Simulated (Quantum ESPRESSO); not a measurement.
**MgAu under changes of volume**

One of the cells (17.307 Å³/atom); the others are scaled copies at fixed shape and fractional positions:

```
CELL_PARAMETERS angstrom
3.25900 0.00000 0.00000
0.00000 3.25900 0.00000
0.00000 0.00000 3.25900
ATOMIC_POSITIONS crystal
Au 0.00000 0.00000 0.00000
Mg 0.50000 0.50000 0.50000
```

* Program: Quantum ESPRESSO 7.5
* Functional: PBEsol
* Potentials or basis: GBRV 1.5 PBEsol
* Cutoff: 612 eV
* Density cutoff: 4898 eV
* k mesh: 8 × 8 × 8
* Occupations: fermi-dirac, width 0.05 eV
* Spin: no spin polarisation

```tsv
volume (Å³/atom)	energy over the lowest point (meV/atom)	pressure (GPa)
16.269	20.08	6.5
16.615	8.54	4.1
16.961	2.02	1.9
17.307	0.00	-0.1
17.653	?	?
17.999	7.29	-3.3
18.345	15.76	-4.7
```

Q: What does the run at 17.653 Å³/atom give?

A: Energy over the lowest point 1.92 meV/atom; pressure -1.8 GPa.

Worked out: A Birch-Murnaghan fit of order 3 (a polynomial in V^(-2/3)) to the other rows has its minimum at 17.31 Å³/atom with B0 = V·E''(V) = 91 GPa and B' = 5.2. It gives 1.90 meV/atom at 17.653 Å³/atom, against the run's 1.92, and -dE/dV = -1.7 GPa, against -1.8.

Energies are extrapolated to zero smearing.

Cost: 7 timed runs behind this (PBEsol single point; inputs of 2 atoms) took 9 to 12 s of wall time each (median 12 s), on 2 MPI ranks of Arm Neoverse V1. Launch command: `OMP_NUM_THREADS=1 mpirun -n 2 pw.x -nk 2 -in pw.in > pw.out`. The hosts were shared with other jobs, which can slow a run.
